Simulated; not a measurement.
Structure: a 3-atom cell of Na2Te started from a crystallographic database, at its r2SCAN minimum. It is cubic, Fm-3m (No. 225); conventional cell a = 7.278 Å, 32.13 Å³ an atom. Na is surrounded by 4 Te at 3.15 Å; Te is surrounded by 8 Na at 3.15 Å.

```
Na Te
1.0
     0.00000    3.63908    3.63908
     3.63908    0.00000    3.63908
     3.63908    3.63908    0.00000
Na Te
2 1
Direct
  0.25000 0.25000 0.25000
  0.75000 0.75000 0.75000
  0.00000 0.00000 0.00000
```

The questions ask for values computed with a PAW code on this geometry. (Simulation; spin polarisation is off.)

Given (6×6×6 mesh): With LDA the gap is 1.87 eV and direct, at Γ.

Problem. Estimate the gap with r2SCAN on 6×6×6.

Solution. With r2SCAN the gap is 2.67 eV and direct, at Γ. The gap differs by +0.80 eV from LDA's.

Problem. What does HSE06 give for the gap (4×4×4 mesh)?

Solution. With HSE06 the gap is 2.89 eV and direct, at Γ. The gap differs by +1.02 eV from LDA's.

Problem. Order these levels by the gap that they give, smallest first.
A. PBE0
B. HSE06
C. DDH-PBE0
D. PBE
E. LDA
F. r2SCANh
G. r2SCAN
H. Hartree-Fock

Solution. E (1.87 eV), D (2.09 eV), G (2.67 eV), B (2.89 eV), F (3.13 eV), C (3.42 eV), A (3.53 eV), H (8.29 eV).

Problem. What does G0W0@PBE with 714 empty bands, a screening cutoff of 220 eV and a 4×4×4 mesh give?

Solution. 3.47 eV (the shift on the mesh added to PBE's least gap). Over the mesh points the PBE gap of 2.09 eV becomes a quasiparticle gap of 3.46 eV (direct at Γ), a change of +1.37 eV. Renormalisation factors Z lie between 0.74 and 0.80. G0W0 here is at a finite number of bands, screening cutoff and k mesh, not at the basis limit.

Problem. Roughly how does the cost of the r2SCANh run (4×4×4) compare with r2SCAN's (6×6×6)?

Solution. About 24 times as much (110 core-seconds against 5 core-seconds, on 2 threads of Intel(R) Xeon(R) Platinum 8488C (Sapphire Rapids), with other jobs on the host).

Problem. What are ε∞ and the Born charges with r2SCAN?

Solution. The electronic dielectric tensor ε∞ is 3.88 in all directions. Born charges, averaged over directions: Na +0.99, Te -1.97 e.

No spin-orbit coupling is included; it can move band edges with weight on the heavy atoms by tenths of an eV.

The meshes of the hybrids are coarse, so their gaps aren't converged to the digits shown.
